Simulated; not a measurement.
## NaCuTe: what symmetry allows forces and stress to be

```
Na Cu Te
1.0
     4.38000    0.00000    0.00000
     0.00000    4.38000    0.00000
     0.00000    0.00000    7.11000
Na Cu Te
2 2 2
Direct
  0.50000 0.00000 0.16600
  0.00000 0.50000 0.83400
  0.00000 0.00000 0.50000
  0.50000 0.50000 0.50000
  0.53425 0.00000 0.72300
  0.00000 0.50000 0.27700
```

Level of theory: DFT PBE, scalar-relativistic, plane waves, PAW.

Plane waves to 420 eV, a k mesh through Γ of 6×6×4 on the computed 6-atom cell and Gaussian smearing (0.02 eV); no spin polarisation.

This distorted cell has space group Pm, with 2 operations.

Task: Without a calculation: in which directions can each atom feel a force?

Result: A force must be left unchanged by every operation that keeps its atom in place, so it lies in the space that those operations leave fixed. Atoms that the group maps onto each other feel forces of one size.
| atom | site symmetry | operations at the site | equivalent to atom | allowed force (Cartesian) |
| --- | --- | --- | --- | --- |
| Na1 | m | 2 | 1 | in the plane normal to (0.00, 1.00, 0.00) |
| Na2 | m | 2 | 2 | in the plane normal to (0.00, 1.00, 0.00) |
| Cu3 | m | 2 | 3 | in the plane normal to (0.00, 1.00, 0.00) |
| Cu4 | m | 2 | 4 | in the plane normal to (0.00, 1.00, 0.00) |
| Te5 | m | 2 | 5 | in the plane normal to (0.00, 1.00, 0.00) |
| Te6 | m | 2 | 6 | in the plane normal to (0.00, 1.00, 0.00) |

That leaves 12 independent force components of 18, tied by 2 conditions that the forces sum to zero, so 10 remain. A relaxation in this cell that keeps the symmetry moves the atoms in these directions alone.

Task: And the stress tensor?

Result: It must be invariant under the point group, which leaves 4 independent components: yz, xy vanish.

Task: Do the computed values obey this?

Result: Yes. Forces (eV/Å):
```
Na1  0.000  0.000  0.106
Na2  0.202  0.000 -0.097
Cu3  0.296  0.000 -0.094
Cu4 -0.080  0.000  0.007
Te5 -0.540  0.000  0.064
Te6  0.122  0.000  0.014
```

Stress (GPa, compression positive, xx yy zz yz xz xy): 0.80 0.56 0.89 0.00 -0.57 0.00. The program imposes the same operations on density, forces and stress, so this confirms the analysis and is no independent test of the calculation.

Cost: the PBE single point behind this (6 atoms in its input) needed 37 s of wall time on one thread (processor not recorded). The program was a development build.
